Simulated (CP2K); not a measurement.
The system is TiRu.

```
Ru Ti
1.0
     3.06700    0.00000    0.00000
     0.00000    3.06700    0.00000
     0.00000    0.00000    3.06700
Ru Ti
1 1
Direct
  0.00000 0.00000 0.00000
  0.50000 0.50000 0.50000
```

Base run:

| Quantity | Value |
| --- | --- |
| Program | CP2K 2026.2 |
| Functional | revPBE |
| Potentials or basis | POTENTIAL_UZH Ru GTH-PBE-q16, Ti GTH-PBE-q12; TZVP-MOLOPT-PBE-GTH basis |
| Density cutoff | 9184 eV |
| k mesh | 9 × 9 × 9 |
| Occupations | fermi-dirac, width 0.05 eV |
| Spin | no spin polarisation |

Its results: band gap on the k mesh none (metal or under the smearing width); pressure 7.1 GPa.

Task: The run is repeated on the same cell with these changes: functional from revPBE to MS2. What comes out?

Result: Band gap on the k mesh none (metal or under the smearing width); pressure 0.5 GPa.

Caveats: the potentials were made for another functional, which shifts forces and pressure; the basis of atomic orbitals isn't converged, which shifts pressures, moduli and gaps.

Wall time of the runs with 2 atoms in the input: revPBE single point, 63 s; MS2 band structure, 2.8 min. They ran on one thread of AMD EPYC 9R45 (Zen 5). Each time covers all that its run computed. The hosts were shared with other jobs, which can slow a run.
